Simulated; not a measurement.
# YN: one contact scaled

Aim: change the length of one contact in YN (Y1–N2) by moving its two atoms, all else held, and follow energy and force. The runs shown use PAW. Its runs: shortest bond scaled by 1 (PAW); shortest bond scaled by 1.1 (PAW); shortest bond scaled by 0.82 (PAW); shortest bond scaled by 0.64 (PAW); shortest bond scaled by 0.58 (PAW and PAW (cutoff 600 eV)).

Computed with an electronic-structure code (DFT, PBEsol, PAW with the program's default frozen-core files, scalar-relativistic, unless a step's input says otherwise).

### 1 The system as given

Symmetry: Fm-3m, No. 225, cubic system. Conventional cell: a = 4.877 Å, b = 4.877 Å, c = 4.877 Å, α = 90.00°, β = 90.00°, γ = 90.00°. Y (site symmetry m-3m) has 6 N at 2.44 Å in its first shell of neighbours. N (site symmetry m-3m) is surrounded by 6 Y at 2.44 Å.

As a file:

```cif
data_structure
_symmetry_space_group_name_H-M 'Fm-3m'
_symmetry_Int_Tables_number 225
_cell_length_a 4.8770
_cell_length_b 4.8770
_cell_length_c 4.8770
_cell_angle_alpha 90.000
_cell_angle_beta 90.000
_cell_angle_gamma 90.000
_cell_volume 116.00
loop_
_atom_site_label
_atom_site_type_symbol
_atom_site_symmetry_multiplicity
_atom_site_Wyckoff_symbol
_atom_site_fract_x
_atom_site_fract_y
_atom_site_fract_z
_atom_site_occupancy
Y1 Y 4 a 0.00000 0.00000 0.00000 1
N1 N 4 b 0.50000 0.00000 0.00000 1
```

The file gives the conventional cell by its symmetry; the runs use the cell typed in the input.

Atoms are numbered in the order of the input: Y1, N2.

### 2 Shortest bond scaled by 1, PAW

The input, input.yaml:

```yaml
crystal:
  lattice:
    - [0.0, 2.4385, 2.4385]
    - [2.4385, 0.0, 2.4385]
    - [2.4385, 2.4385, 0.0]
  atoms:
    - { symbol: "Y", position: [0.0, 0.0, 0.0] }
    - { symbol: "N", position: [0.5, 0.5, 0.5] }
kpoints:
  mp_grid: { grid: [8, 8, 8] }
scf:
  occupations: { method: fermi_dirac, width: 0.03 }
hamiltonian:
  xc: pbesol
  pseudopotentials: { kind: paw }
output:
  forces: true
  stress: true
  eigenvalues: true
  populations: true
```

Run with:

```console
$ dft run input.yaml --threads 1 --pin off --max-ram 2048MiB --backend cpu --events-out ev --progress --plain --runs-dir out
```

What it wrote (excerpt; [...] marks lines left out):

```text
[...]
Pseudopotentials: kind: paw
Pseudopotential: Y, paw, valence charge 11, recommended cutoff 420 eV (normal)
Pseudopotential: N, paw, valence charge 5, recommended cutoff 420 eV (normal)
Functional definition: PBEsol
[...]
Crystal: 2 atoms, lattice volume = 29.000 Å³
Basis set: ecut = 420 eV, 537 PW (Γ), exchange–correlation on 48×48×48 points (8 copies of the dense FFT grid, shifted against one another)
Bands: 12, of which v1, the nominal top of the filled ones, is band 8 counted from 1 (7 counted from 0)
Symmetry: 48 space group operations
Space group: Fm-3m (ITA 225), of the structure as read, at distance tolerance 3.1e-5 Å
k-points: 29 of 512
[...]
SCF iter   1: F=—  HF=-4177.251036 eV  |F-HF|=—  |Δ(HF+E_count)|=         —  Δρ=1.44e-2  dr2=7.11e-2  ethr=1.77e-3  ⟨swp⟩=5.7  Hψ=1845  notcnv=0
[...]
SCF iter   6: F=-4177.236813 eV  HF=-4177.236813 eV  |F-HF|=3.37e-11  |Δ(HF+E_count)|=   9.03e-9  Δρ=6.32e-7  dr2=8.02e-11  ethr=1.78e-10  ⟨swp⟩=2.0  Hψ=1074  notcnv=0
[...]
SCF converged after 6 iterations
Free energy (F): -4177.236813 eV
[...]
E sigma→0 (E₀):  -4177.236654 eV
Entropy (-TS):   -0.000318 eV (-0.159 meV/atom)
Fermi energy:    11.973601 eV
[...]
--- Forces (eV/Å), atoms counted from 1 ---
  atom   1  Y     -0.00000000     0.00000000     0.00000000
  atom   2  N      0.00000000     0.00000000    -0.00000000
[...]
--- Stress (GPa, compression-positive) ---
       -2.085332       0.000000      -0.000000
        0.000000      -2.085332      -0.000000
       -0.000000      -0.000000      -2.085332
  P = ⅓ Tr σ = -2.0853 GPa (-20.853 kbar)
--- Band table (eV; the first three rows and the last of 29) ---
  k-point 0: bands = ["-28.7049", "-8.3773", "-8.3773", "-8.3773", "-0.9350", "11.9255", "11.9255", "11.9255", "15.0316", "15.0316", "15.0316", "16.0761"]
[...]
--- Löwdin populations: 2 sites ---
  site symbol       q [e]
     0      Y     10.2275
     1      N      5.7216
  spilling = 0.003183 (of n_electrons = 16.000000)
```

Run time: 1.1 s. Hardware: 1 thread of Arm Neoverse V1, shared host; peak memory 0.27 GiB.

Result: pressure -2.09 GPa; gap on the k mesh 0.10 eV.

### 3 Shortest bond scaled by 1.1, PAW

Changes to input.yaml since step 2:

```diff
@@ -6,4 +6,4 @@
   atoms:
-    - { symbol: "Y", position: [0.0, 0.0, 0.0] }
-    - { symbol: "N", position: [0.5, 0.5, 0.5] }
+    - { symbol: "Y", position: [0.025, 0.025, -0.025] }
+    - { symbol: "N", position: [0.475, 0.475, 0.525] }
 kpoints:
@@ -20 +20,5 @@
   populations: true
+  write_density: true
+  write_potential: true
+  elf: true
+  volumetric_format: npy
```

Run with:

```console
$ dft run input.yaml --threads 1 --pin off --max-ram 2048MiB --backend cpu --events-out ev --progress --plain --runs-dir out
```

What it wrote (excerpt; [...] marks lines left out):

```text
[...]
[... 4 set-up lines as earlier in the session ...]
[...]
Crystal: 2 atoms, lattice volume = 29.000 Å³
Basis set: ecut = 420 eV, 537 PW (Γ), exchange–correlation on 48×48×48 points (8 copies of the dense FFT grid, shifted against one another)
Bands: 12, of which v1, the nominal top of the filled ones, is band 8 counted from 1 (7 counted from 0)
Symmetry: 8 space group operations
Space group: I4mm (ITA 107), of the structure as read, at distance tolerance 3.1e-5 Å
k-points: 59 of 512 (time reversal used)
[...]
SCF iter   1: F=—  HF=-4177.157950 eV  |F-HF|=—  |Δ(HF+E_count)|=         —  Δρ=1.41e-2  dr2=6.69e-2  ethr=1.77e-3  ⟨swp⟩=5.9  Hψ=3746  notcnv=0
[...]
SCF iter   6: F=-4177.143698 eV  HF=-4177.143698 eV  |F-HF|=1.13e-9  |Δ(HF+E_count)|=   1.60e-8  Δρ=3.75e-6  dr2=2.70e-9  ethr=2.76e-10  ⟨swp⟩=5.1  Hψ=3645  notcnv=0
[...]
SCF converged after 6 iterations
Free energy (F): -4177.143698 eV
[...]
E sigma→0 (E₀):  -4177.143697 eV
Entropy (-TS):   -0.000003 eV (-0.001 meV/atom)
Fermi energy:    11.824131 eV
[...]
--- Forces (eV/Å), atoms counted from 1 ---
  atom   1  Y     -0.00000000     0.00000000    -1.08832131
  atom   2  N      0.00000000     0.00000000     1.08833105
[...]
--- Stress (GPa, compression-positive) ---
       -3.322173       0.000000       0.000000
        0.000000      -3.322173       0.000000
        0.000000       0.000000       8.806708
  P = ⅓ Tr σ = 0.7208 GPa (7.208 kbar)
--- Band table (eV; the first three rows and the last of 59) ---
  k-point 0: bands = ["-28.6604", "-8.3866", "-8.3392", "-8.3392", "-0.9106", "11.4959", "11.4959", "11.5475", "15.0550", "15.5720", "15.5720", "15.9753"]
[...]
--- Löwdin populations: 2 sites ---
  site symbol       q [e]
     0      Y     10.2435
     1      N      5.7070
  spilling = 0.003091 (of n_electrons = 16.000000)
```

Wall time 2.9 s (1 thread of Arm Neoverse V1, shared host); peak memory 0.3 GiB.

This run gives: pressure 0.72 GPa; gap on the k mesh 0.44 eV; largest force 1.088 eV/Å.

The fields are shown in the conventional cell of this run's space group, carried over from its grid by interpolation.

Density in a lattice plane of the grid's cell (edges 3.45 and 4.88 Å, at 0.000 of the third edge), which holds Y and N.

Ten even steps from ' ' (0.07 e/Å³) to '@' (3.63 e/Å³):
```
@@@@@@**::              ::**@@@@
@@@@##==..              ..==##@@
****==::..              ..::==**
--::....                  ....::
......                      ....
::....                      ....
==--::..                  ..::--
%%##==::..              ..::==##
@@@@**--..              ..--**@@
@@@@**--..              ..--**@@
%%##==::..              ..::==##
==--::..                  ..::--
......                      ....
                                
                                
                                
--::..                      ..::
##**==::..              ..::==**
@@@@##==..              ..==##@@
@@@@@@**::              ::**@@@@
```
Columns run along the first of these edges and rows up along the second, over one cell in 16 and 20 even steps from the bottom left corner. Atoms in the plane (fractional): Y at (0.00, 0.97), N at (0.00, 0.53).

ELF in the same plane.

Ten even steps from '0' (0.05) to '9' (0.86):
```
4699730000037996
8899620000026999
9997300000003799
6542000000000245
2221110000011122
6665432101234566
9998753101357899
6799863101368997
1379873101378973
0379863101368972
6799863000368997
9998752000257899
9987631000136789
5544311000113445
1111000000000111
3210000000000012
9863100000001368
9997300000003799
8999610000016999
4699730000027996
```
Columns run along the first of these edges and rows up along the second, over one cell in 16 and 20 even steps from the bottom left corner. Atoms in the plane (fractional): Y at (0.00, 0.97), N at (0.00, 0.53).

Both are smooth fields of the valence electrons: close to the nuclei they are not physical.

Maxima of ELF outside the ion cores: 0.84 in the shell around N, 0.7 Å from N; 0.83 beside N, off the lines to its neighbours, 0.7 Å from N.

### 4 Shortest bond scaled by 0.82, PAW

The input, input.yaml:

```yaml
crystal:
  lattice:
    - [0.0, 2.4385, 2.4385]
    - [2.4385, 0.0, 2.4385]
    - [2.4385, 2.4385, 0.0]
  atoms:
    - { symbol: "Y", position: [-0.045, -0.045, 0.045] }
    - { symbol: "N", position: [0.545, 0.545, 0.455] }
kpoints:
  mp_grid: { grid: [8, 8, 8] }
scf:
  occupations: { method: fermi_dirac, width: 0.03 }
hamiltonian:
  xc: pbesol
  pseudopotentials: { kind: paw }
output:
  forces: true
  stress: true
  eigenvalues: true
  populations: true
```

Run with:

```console
$ dft run input.yaml --threads 1 --pin off --max-ram 2048MiB --backend cpu --events-out ev --progress --plain --runs-dir out
```

What it wrote (excerpt; [...] marks lines left out):

```text
[...]
[... 4 set-up lines as earlier in the session ...]
[...]
Crystal: 2 atoms, lattice volume = 29.000 Å³
Basis set: ecut = 420 eV, 537 PW (Γ), exchange–correlation on 48×48×48 points (8 copies of the dense FFT grid, shifted against one another)
Bands: 12, of which v1, the nominal top of the filled ones, is band 8 counted from 1 (7 counted from 0)
[... 2 set-up lines as earlier in the session ...]
k-points: 59 of 512 (time reversal used)
[...]
SCF iter   1: F=—  HF=-4176.722928 eV  |F-HF|=—  |Δ(HF+E_count)|=         —  Δρ=1.27e-2  dr2=5.24e-2  ethr=1.77e-3  ⟨swp⟩=6.0  Hψ=3760  notcnv=0
[...]
SCF iter   6: F=-4176.711881 eV  HF=-4176.711881 eV  |F-HF|=1.35e-9  |Δ(HF+E_count)|=   3.17e-8  Δρ=3.52e-6  dr2=1.95e-9  ethr=2.19e-10  ⟨swp⟩=1.9  Hψ=2303  notcnv=0
[...]
SCF converged after 6 iterations
Free energy (F): -4176.711881 eV
[...]
E sigma→0 (E₀):  -4176.711877 eV
Entropy (-TS):   -0.000006 eV (-0.003 meV/atom)
Fermi energy:    11.864604 eV
[...]
--- Forces (eV/Å), atoms counted from 1 ---
  atom   1  Y      0.00000000     0.00000000     3.66430755
  atom   2  N     -0.00000000     0.00000000    -3.66431026
[...]
--- Stress (GPa, compression-positive) ---
       -3.668175       0.000000       0.000000
        0.000000      -3.668175      -0.000000
        0.000000       0.000000      36.314736
  P = ⅓ Tr σ = 9.6595 GPa (96.595 kbar)
--- Band table (eV; the first three rows and the last of 59) ---
  k-point 0: bands = ["-28.5541", "-8.4974", "-8.2312", "-8.2312", "-0.7839", "10.8098", "10.8098", "10.9966", "15.1278", "15.7866", "16.5268", "16.5268"]
[...]
--- Löwdin populations: 2 sites ---
  site symbol       q [e]
     0      Y     10.2750
     1      N      5.6771
  spilling = 0.002998 (of n_electrons = 16.000000)
```

It took 2.5 s on 1 thread of Arm Neoverse V1, shared host; peak memory 0.3 GiB.

In short: pressure 9.66 GPa; gap on the k mesh 0.40 eV; largest force 3.664 eV/Å.

### 5 Shortest bond scaled by 0.64, PAW

Changes to input.yaml since step 4:

```diff
@@ -6,4 +6,4 @@
   atoms:
-    - { symbol: "Y", position: [-0.045, -0.045, 0.045] }
-    - { symbol: "N", position: [0.545, 0.545, 0.455] }
+    - { symbol: "Y", position: [-0.09, -0.09, 0.09] }
+    - { symbol: "N", position: [0.59, 0.59, 0.41] }
 kpoints:
```

Run with:

```console
$ dft run input.yaml --threads 1 --pin off --max-ram 2048MiB --backend cpu --events-out ev --progress --plain --runs-dir out
```

What it wrote (excerpt; [...] marks lines left out):

```text
[...]
[... 4 set-up lines as earlier in the session ...]
[...]
Crystal: 2 atoms, lattice volume = 29.000 Å³
Basis set: ecut = 420 eV, 537 PW (Γ), exchange–correlation on 48×48×48 points (8 copies of the dense FFT grid, shifted against one another)
Bands: 12, of which v1, the nominal top of the filled ones, is band 8 counted from 1 (7 counted from 0)
[... 2 set-up lines as earlier in the session ...]
k-points: 59 of 512 (time reversal used)
[...]
SCF iter   1: F=—  HF=-4172.072694 eV  |F-HF|=—  |Δ(HF+E_count)|=         —  Δρ=1.57e-2  dr2=3.72e-2  ethr=1.77e-3  ⟨swp⟩=5.9  Hψ=4127  notcnv=0
[...]
SCF iter   6: F=-4172.064493 eV  HF=-4172.064493 eV  |F-HF|=1.72e-9  |Δ(HF+E_count)|=   5.13e-8  Δρ=5.17e-6  dr2=4.33e-9  ethr=6.25e-10  ⟨swp⟩=5.2  Hψ=3185  notcnv=0
[...]
SCF converged after 6 iterations
Free energy (F): -4172.064493 eV
[...]
E sigma→0 (E₀):  -4172.064184 eV
Entropy (-TS):   -0.000617 eV (-0.309 meV/atom)
Fermi energy:    12.684432 eV
[...]
--- Forces (eV/Å), atoms counted from 1 ---
  atom   1  Y      0.00000000     0.00000000    21.01151082
  atom   2  N     -0.00000000     0.00000000   -21.01144752
[...]
--- Stress (GPa, compression-positive) ---
        1.166399       0.000000       0.000000
        0.000000       1.166399       0.000000
        0.000000       0.000000     183.145580
  P = ⅓ Tr σ = 61.8261 GPa (618.261 kbar)
--- Band table (eV; the first three rows and the last of 59) ---
  k-point 0: bands = ["-28.4477", "-10.3491", "-7.8011", "-7.8011", "0.3347", "8.6350", "8.6350", "10.4595", "15.3089", "15.4332", "17.4656", "19.5292"]
[...]
--- Löwdin populations: 2 sites ---
  site symbol       q [e]
     0      Y     10.5405
     1      N      5.3957
  spilling = 0.003988 (of n_electrons = 16.000000)
```

Wall time 2.8 s (1 thread of Arm Neoverse V1, shared host); peak memory 0.3 GiB.

Result: pressure 61.83 GPa; no gap; largest force 21.012 eV/Å.

### 6 Shortest bond scaled by 0.58, PAW

Changes to input.yaml since step 5:

```diff
@@ -6,4 +6,4 @@
   atoms:
-    - { symbol: "Y", position: [-0.09, -0.09, 0.09] }
-    - { symbol: "N", position: [0.59, 0.59, 0.41] }
+    - { symbol: "Y", position: [-0.105, -0.105, 0.105] }
+    - { symbol: "N", position: [0.605, 0.605, 0.395] }
 kpoints:
@@ -20 +20,5 @@
   populations: true
+  write_density: true
+  write_potential: true
+  elf: true
+  volumetric_format: npy
```

Run with:

```console
$ dft run input.yaml --threads 1 --pin off --max-ram 2048MiB --backend cpu --events-out ev --progress --plain --runs-dir out
```

What it wrote (excerpt; [...] marks lines left out):

```text
[...]
[... 4 set-up lines as earlier in the session ...]
[...]
Crystal: 2 atoms, lattice volume = 29.000 Å³
Basis set: ecut = 420 eV, 537 PW (Γ), exchange–correlation on 48×48×48 points (8 copies of the dense FFT grid, shifted against one another)
Bands: 12, of which v1, the nominal top of the filled ones, is band 8 counted from 1 (7 counted from 0)
[... 2 set-up lines as earlier in the session ...]
k-points: 59 of 512 (time reversal used)
[...]
SCF iter   1: F=—  HF=-4168.160604 eV  |F-HF|=—  |Δ(HF+E_count)|=         —  Δρ=4.07e-2  dr2=3.36e-1  ethr=1.77e-3  ⟨swp⟩=5.9  Hψ=4154  notcnv=0
[...]
SCF iter   6: F=-4168.056970 eV  HF=-4168.056970 eV  |F-HF|=5.92e-8  |Δ(HF+E_count)|=   4.54e-7  Δρ=2.11e-5  dr2=8.54e-8  ethr=6.25e-10  ⟨swp⟩=9.8  Hψ=5144  notcnv=0
[...]
SCF converged after 6 iterations
Free energy (F): -4168.056970 eV
[...]
E sigma→0 (E₀):  -4168.056674 eV
Entropy (-TS):   -0.000592 eV (-0.296 meV/atom)
Fermi energy:    12.381916 eV
[...]
--- Forces (eV/Å), atoms counted from 1 ---
  atom   1  Y      0.00000000     0.00000000    35.18887450
  atom   2  N     -0.00000000     0.00000000   -35.18931687
[...]
--- Stress (GPa, compression-positive) ---
        2.635201       0.000000       0.000000
        0.000000       2.635201       0.000000
        0.000000       0.000000     278.218392
  P = ⅓ Tr σ = 94.4963 GPa (944.963 kbar)
--- Band table (eV; the first three rows and the last of 59) ---
  k-point 0: bands = ["-29.1040", "-11.8394", "-7.9485", "-7.9485", "0.8972", "7.6458", "7.6458", "10.8117", "15.2841", "15.4352", "17.4558", "20.6761"]
[...]
--- Löwdin populations: 2 sites ---
  site symbol       q [e]
     0      Y     10.6781
     1      N      5.2265
  spilling = 0.005961 (of n_electrons = 16.000000)
```

Wall time 3.2 s (1 thread of Arm Neoverse V1, shared host); peak memory 0.3 GiB.

This run gives: pressure 94.50 GPa; no gap; largest force 35.189 eV/Å.

The fields are shown in the conventional cell of this run's space group, carried over from its grid by interpolation.

Density in a lattice plane of the grid's cell (edges 3.45 and 4.88 Å, at 0.000 of the third edge), which holds Y and N.

Ten even steps from '0' (0.06 e/Å³) to '9' (4.53 e/Å³):
```
4321000000000123
1110000000000011
0000000000000000
0000000000000000
0000000000000000
0000000000000000
0000000000000000
0000000000000000
1110000000000011
4321000000000123
6642100000001246
8863100000001368
9962100000001269
8742000000000247
7642000000000246
7753100000001356
7774200000002477
7775200000002577
7764100000001467
7642100000001246
```
Columns run along the first of these edges and rows up along the second, over one cell in 16 and 20 even steps from the bottom left corner. Atoms in the plane (fractional): Y at (0.00, 0.10), N at (0.00, 0.40).

ELF in the same plane.

Values, 12 rows by 8 columns:
```
0.86 0.69 0.18 0.05 0.07 0.05 0.18 0.69
0.56 0.38 0.12 0.08 0.08 0.08 0.12 0.38
0.18 0.16 0.11 0.08 0.07 0.08 0.11 0.16
0.20 0.19 0.13 0.07 0.05 0.07 0.13 0.19
0.65 0.60 0.34 0.09 0.04 0.09 0.34 0.60
0.72 0.82 0.71 0.20 0.04 0.20 0.71 0.82
0.08 0.72 0.82 0.35 0.07 0.35 0.82 0.71
0.44 0.72 0.62 0.25 0.08 0.24 0.62 0.72
0.70 0.54 0.22 0.08 0.07 0.08 0.22 0.54
0.55 0.77 0.63 0.12 0.05 0.12 0.63 0.77
0.40 0.79 0.75 0.13 0.04 0.13 0.75 0.79
0.83 0.81 0.45 0.05 0.04 0.05 0.45 0.81
```
Columns run along the first of these edges and rows up along the second, over one cell in 8 and 12 even steps from the bottom left corner. Atoms in the plane (fractional): Y at (0.00, 0.10), N at (0.00, 0.40).

Both are smooth fields of the valence electrons: close to the nuclei they are not physical.

Maxima of ELF outside the ion cores: 0.86 beside N, off the lines to its neighbours, 0.7 Å from N; 0.73 in the shell around N, 0.6 Å from N.

### 7 Shortest bond scaled by 0.58, PAW (cutoff 600 eV)

Changes to input.yaml since step 6:

```diff
@@ -19,6 +19,3 @@
   eigenvalues: true
-  populations: true
-  write_density: true
-  write_potential: true
-  elf: true
-  volumetric_format: npy
+basis:
+  ecutwfc: 600
```

Run with:

```console
$ dft run input.yaml --threads 1 --pin off --max-ram 2048MiB --backend cpu --events-out ev --progress --plain --runs-dir out
```

What it wrote (excerpt; [...] marks lines left out):

```text
[...]
[... 4 set-up lines as earlier in the session ...]
[...]
Crystal: 2 atoms, lattice volume = 29.000 Å³
Basis set: ecut = 600 eV, 941 PW (Γ), exchange–correlation on 60×60×60 points (8 copies of the dense FFT grid, shifted against one another)
Bands: 12, of which v1, the nominal top of the filled ones, is band 8 counted from 1 (7 counted from 0)
[... 2 set-up lines as earlier in the session ...]
k-points: 59 of 512 (time reversal used)
[...]
SCF iter   1: F=—  HF=-4168.167035 eV  |F-HF|=—  |Δ(HF+E_count)|=         —  Δρ=4.08e-2  dr2=3.37e-1  ethr=1.77e-3  ⟨swp⟩=6.0  Hψ=4193  notcnv=0
[...]
SCF iter   6: F=-4168.063057 eV  HF=-4168.063057 eV  |F-HF|=5.46e-8  |Δ(HF+E_count)|=   4.80e-7  Δρ=2.07e-5  dr2=8.02e-8  ethr=6.25e-10  ⟨swp⟩=6.2  Hψ=3613  notcnv=0
[...]
SCF converged after 6 iterations
Free energy (F): -4168.063057 eV
[...]
E sigma→0 (E₀):  -4168.062761 eV
Entropy (-TS):   -0.000593 eV (-0.297 meV/atom)
Fermi energy:    12.382300 eV
[...]
--- Forces (eV/Å), atoms counted from 1 ---
  atom   1  Y      0.00000000     0.00000000    35.17675922
  atom   2  N     -0.00000000    -0.00000000   -35.17717709
[...]
--- Stress (GPa, compression-positive) ---
        2.641253       0.000000       0.000000
        0.000000       2.641253       0.000000
        0.000000       0.000000     278.122223
  P = ⅓ Tr σ = 94.4682 GPa (944.682 kbar)
--- Band table (eV; the first three rows and the last of 59) ---
  k-point 0: bands = ["-29.1039", "-11.8390", "-7.9486", "-7.9486", "0.8971", "7.6453", "7.6453", "10.8122", "15.2836", "15.4351", "17.4557", "20.6756"]
[...]
```

It took 3.5 s on 1 thread of Arm Neoverse V1, shared host; peak memory 0.33 GiB.

In short: pressure 94.47 GPa; no gap; largest force 35.177 eV/Å.

### 8 Side by side

Force along the bond: half the difference of the two atoms' forces, positive where it pushes them apart.

| method | length (Å) | F from the given length (eV/cell) | force along the bond (eV/Å) | pressure (GPa) | gap on the k mesh (eV) | largest force (eV/Å) |
| --- | --- | --- | --- | --- | --- | --- |
| PAW | 1.414 | 9.180 | 35.189 | 94.50 | none | 35.189 |
| PAW | 1.561 | 5.172 | 21.011 | 61.83 | none | 21.012 |
| PAW | 2.000 | 0.525 | 3.664 | 9.66 | 0.40 | 3.664 |
| PAW | 2.438 | 0.000 | 0.000 | -2.09 | 0.10 | 0.000 |
| PAW | 2.682 | 0.093 | -1.088 | 0.72 | 0.44 | 1.088 |
| PAW (cutoff 600 eV) | 1.414 | – | 35.177 | 94.47 | none | 35.177 |

### 9 What came out

| quantity | value |
| --- | --- |
| force along the bond, positive apart, at 1.414 Å (PAW) | 35.19 eV/Å |
| force along the bond, positive apart, at 1.414 Å (PAW (cutoff 600 eV)) | 35.18 eV/Å |
| length at zero force (straight line) | 2.44 Å |

**Reading.** At 1.41 Å the force along the bond is 35.19 eV/Å by PAW, and the energy stands 9.18 eV over the given length. A straight line between 2.44 and 2.68 Å puts zero force near 2.44 Å, a rough figure over so wide a step. There symmetry makes it vanish whatever the lattice constant, so this is no computed equilibrium length. With two atoms in the cell whole sublattices move, so the other contacts between the two sublattices change too; at scales over 1 some of them become the shortest.
